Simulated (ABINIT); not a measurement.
MgAu:

```
CELL_PARAMETERS angstrom
3.25900 0.00000 0.00000
0.00000 3.25900 0.00000
0.00000 0.00000 3.25900
ATOMIC_POSITIONS crystal
Au 0.00000 0.00000 0.00000
Mg 0.50000 0.50000 0.50000
```

| Quantity | Value |
| --- | --- |
| Program | ABINIT 10.8.3 (patched build) |
| Task | single point |
| Functional | PBE |
| Potentials or basis | JTH PAW PBE v2.0 |
| Cutoff | 544 eV |
| k mesh | 8 × 8 × 8 |
| Occupations | fermi-dirac, width 0.05 eV |
| Spin | no spin polarisation |

On this cell: pressure 4.0 GPa; largest force zero by symmetry; band gap on the k mesh none (metal or under the smearing width).

The same run follows on a disturbed copy (atoms moved at random, drawn with an rms of 0.05 Å):

```
Au Mg
1.0
     3.25900    0.00000    0.00000
     0.00000    3.25900    0.00000
     0.00000    0.00000    3.25900
Au Mg
1 1
Cartesian
  0.0715 0.0722 -0.0322
  1.6048 1.6804 1.6300
```

Task: What changes?

Result: The energy (extrapolated to zero smearing) moves by +9.4 meV/atom; pressure 4.3 GPa; largest force 0.362 eV/Å; band gap on the k mesh none (metal or under the smearing width).

Forces in eV/Å, atoms in the order of the input:
```
Au  -0.334 -0.076  0.116
Mg   0.334  0.076 -0.116
```

Stress tensor (GPa, compression positive):
```
 4.11  0.13 -0.21
 0.13  4.38 -0.05
-0.21 -0.05  4.36
```

Of two timed runs behind this (PBE single point; inputs of 2 atoms), the shorter took 26 s of wall time and the longer 2.3 min, on one thread of Arm Neoverse V2. Launch command: `abinit run.abi > log 2>&1`. The hosts were shared with other jobs, which can slow a run.
